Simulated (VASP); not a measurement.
Input of a VASP 6.6.1 run:

The input POSCAR:

```
CsH
1.0
    0.0000000000      3.1880000000      3.1880000000
    3.1880000000      0.0000000000      3.1880000000
    3.1880000000      3.1880000000      0.0000000000
Cs H
1 1
Direct
    0.0000000000      0.0000000000      0.0000000000
    0.5000000000      0.5000000000      0.5000000000
```

File INCAR.step1:

```
SYSTEM = CsH
ALGO = Fast
EDIFF = 1E-8
ENCUT = 450
GGA = PS
ISMEAR = 0
LASPH = .True.
LCHARG = .False.
LREAL = .False.
LWAVE = .True.
NELM = 60
PREC = Accurate
SIGMA = 0.01
```

File INCAR.step2:

```
SYSTEM = CsH
ALGO = Exact
EDIFF = 1E-8
ENCUT = 450
GGA = PS
ISMEAR = 0
ISTART = 1
LASPH = .True.
LCHARG = .False.
LOPTICS = .True.
LREAL = .False.
LWAVE = .True.
NBANDS = 91
NELM = 1
PREC = Accurate
SIGMA = 0.01
```

INCAR.step3

```
SYSTEM = CsH
ALGO = EVGW0
EDIFF = 1E-8
ENCUT = 450
ENCUTGW = 100
GGA = PS
ISMEAR = 0
ISTART = 1
LASPH = .True.
LCHARG = .False.
LREAL = .False.
LWAVE = .False.
NBANDS = 91
NBANDSGW = 13
NELMGW = 4
NOMEGA = 48
PREC = Accurate
PRECFOCK = Fast
SIGMA = 0.01
```

KPOINTS

```
k-points
0
Gamma
  4 4 4
  0 0 0
```

Potentials or basis: VASP PAW PBE potentials, release 64 (Cs_sv_GW, H_GW).

Run with:

```bash
$ cat potpaw_PBE.64/Cs_sv_GW/POTCAR potpaw_PBE.64/H_GW/POTCAR > POTCAR
$ cp INCAR.step1 INCAR
$ mpirun -np 1 vasp_std > vasp.out
$ cp INCAR.step2 INCAR
$ mpirun -np 1 vasp_std > vasp.out
$ cp INCAR.step3 INCAR
$ mpirun -np 1 vasp_std > vasp.out
```

(1) Predict the quasiparticle gap.

(2) What does it give for the least direct quasiparticle gap?

(3) Predict the band gap on the k mesh, mean-field level.

## Answers

(1) 4.60 eV.

(2) 4.60 eV.

(3) 2.14 eV, direct.

Caveat: the k mesh is coarse (spacing up to 0.43 Å⁻¹), so the values aren't converged; bands, screening cutoff and mesh are small and nothing is extrapolated, so the quasiparticle values aren't converged; spin-orbit coupling is left out, which moves the levels of the heavy elements.

Time and hardware: the VASP run behind this (2 atoms in its input) needed 8.9 min (wall time) on one MPI rank of Intel Xeon Platinum 8259CL (Skylake/Cascade Lake). The host was shared, so the time is rough.
